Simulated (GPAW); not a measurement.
**Sc2C in GPAW: convergence with k mesh**

The system is Sc2C.

```xyz
3
Lattice="3.3328 0.0000 0.0000 -1.6664 2.8863 0.0000 0.0000 0.0000 5.6499" Properties=species:S:1:pos:R:3 pbc="T T T"
Sc    0.0000    1.9242    1.5957
Sc    1.6664    0.9621    4.0541
C     0.0000    0.0000    2.8249
```

The cell comes from a database or a generator and needn't be the stable form of this composition.

- Program: GPAW 26.7.0
- Task: convergence study
- Functional: r2SCAN
- Potentials or basis: GPAW PAW data sets (gpaw-data 1.2.1)
- Cutoff: 800 eV
- Basis: pw
- k mesh: 2 × 2 × 1
- Occupations: fermi-dirac, width 0.05 eV
- Spin: no spin polarisation

These are the settings of the first run; the series varies k mesh, with any setting tied to it.

Hardware: 1 thread of Arm Neoverse V2 (shared host).

Question: The values tried are 2 × 2 × 1, 3 × 3 × 2, 4 × 4 × 2, 5 × 5 × 3, 6 × 6 × 3, 7 × 7 × 4, 8 × 8 × 5, loosest first. From which on does the gap on the mesh stay within 0.01 eV of the tightest run that finished?

Answer: From 3 × 3 × 2 on.

```csv
k mesh,"energy less the tightest run, at zero smearing (meV/atom)",pressure (GPa),largest force (eV/Å),gap on the mesh (eV),SCF cycles,CPU time (s),peak memory (GiB)
2 × 2 × 1,50.26,-4.96,0.043,0.565,14,14,0.27
3 × 3 × 2,-0.68,-0.67,0.211,0.000,12,28,0.28
4 × 4 × 2,-7.87,-0.59,0.128,0.000,12,37,0.28
5 × 5 × 3,2.41,-0.73,0.223,0.000,12,53,0.28
6 × 6 × 3,-2.56,-0.30,0.034,0.000,12,74,0.29
7 × 7 × 4,3.03,-0.53,0.045,0.000,12,120,0.31
8 × 8 × 5,0.00,-0.39,0.013,0.000,12,170,0.33
```

Not settled before the last step: the energy (to 1 meV/atom), the pressure (to 0.1 GPa), the largest force (to 0.005 eV/Å). Meshes of other sizes hit other points, so gaps and Fermi surfaces needn't settle smoothly. The tightest run that finished is the yardstick and may itself not be fully converged.

Caveat, for the tightest run too: the PAW data sets were made with another functional, which shifts forces and pressure a little.
